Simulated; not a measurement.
# What DFT gives for CuS

```yaml
crystal:
  lattice:
    - [3.84068, 0.00000, 0.00000]
    - [-1.92034, 3.32612, 0.00000]
    - [0.00000, 0.00000, 16.55255]
  atoms:
    - { symbol: Cu, position: [0.33333, 0.66667, 0.75000] }
    - { symbol: Cu, position: [0.66667, 0.33333, 0.25000] }
    - { symbol: Cu, position: [0.33333, 0.66667, 0.10730] }
    - { symbol: Cu, position: [0.66667, 0.33333, 0.60730] }
    - { symbol: Cu, position: [0.33333, 0.66667, 0.39270] }
    - { symbol: Cu, position: [0.66667, 0.33333, 0.89270] }
    - { symbol: S, position: [0.33333, 0.66667, 0.25000] }
    - { symbol: S, position: [0.66667, 0.33333, 0.75000] }
    - { symbol: S, position: [0.00000, 0.00000, 0.06220] }
    - { symbol: S, position: [0.00000, 0.00000, 0.56220] }
    - { symbol: S, position: [0.00000, 0.00000, 0.43780] }
    - { symbol: S, position: [0.00000, 0.00000, 0.93780] }
```

The numbers come from plane-wave PAW DFT: r2SCAN, no spin polarisation, 500 eV, 10×10×2 Γ-centred k points, fermi-dirac occupations (width 0.0245 eV). Nothing was relaxed.

Q: Metal or insulator?

A: It is a metal, with about 4 states/eV a cell as the mean within 0.25 eV of the Fermi level, mostly S p (51 %) and Cu d (43 %).

Q: Is the cell too large or too small?

A: The pressure is -3.5 GPa (compression positive), so with the atoms held at these fractions the cell would first shrink. The principal stresses -4.6, -4.6, -1.3 GPa differ, so its shape would change too.

Q: Which element gives electrons and which takes them?

A: Bader charges in e: Cu +0.54 to +0.58, S -0.86 to -0.42. In the mean Cu gives up most and S takes most.

Q: Where is the largest force?

A: The largest is on S9 (and as large on other atoms): 0.74 eV/Å, components (0.00, 0.00, 0.74). It makes 180° with the line to a nearest neighbour, S12 at 2.06 Å, pointing away from it.

Origin: a database entry at a rescaled volume. 

Time and hardware: the run behind this (12 atoms in its input) took 2.7 min (wall time) on one thread (processor not recorded). The program was a development build.
